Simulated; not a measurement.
Crystal: LaSb.

```
La Sb
1.0
     0.00000    3.24500    3.24500
     3.24500    0.00000    3.24500
     3.24500    3.24500    0.00000
La Sb
1 1
Direct
  0.00000 0.00000 0.00000
  0.50000 0.50000 0.50000
```

- Program: an electronic-structure code
- Task: relaxation of cell and atoms
- Functional: LDA
- Potentials or basis: all-electron LAPW, scalar-relativistic
- Basis error allowed: 0.001 eV/atom
- k mesh: 7 × 7 × 7
- Occupations: fermi-dirac, width 0.05 eV
- Spin: no spin polarisation

At the start: volume 34.17 Å³/atom.

Question: How do energy, volume and symmetry change on relaxing?

Answer: Over 5 steps the energy falls by 10.0 meV/atom and the volume is 32.82 Å³/atom (-4.0 %); space group Fm-3m (No. 225, to 0.05 Å).

Step by step:
| step | energy change (eV) | largest force (eV/Å) | volume (Å³) |
| --- | --- | --- | --- |
| 1 | 0.0000 | 0.0000 | 68.34 |
| 2 | -0.0093 | 0.0000 | 63.78 |
| 3 | -0.0199 | 0.0000 | 65.75 |
| 4 | -0.0199 | 0.0000 | 65.64 |
| 5 | -0.0199 | 0.0000 | 65.64 |

Final structure:
```
CELL_PARAMETERS angstrom
0.00000 3.20169 3.20169
3.20169 0.00000 3.20169
3.20169 3.20169 0.00000
ATOMIC_POSITIONS crystal
La 0.00000 0.00000 0.00000
Sb 0.50000 0.50000 0.50000
```

The LDA cell relaxation behind this (2 atoms in its input) took 12 s of wall time on 2 threads of Arm Neoverse V2, with a peak memory of 0.29 GiB. The command was `dft run input.yaml --threads 2 --pin off --max-ram 6144MiB --backend cpu --events-out ev --progress --plain --runs-dir out`. The host was shared with other jobs. The program was a development build.
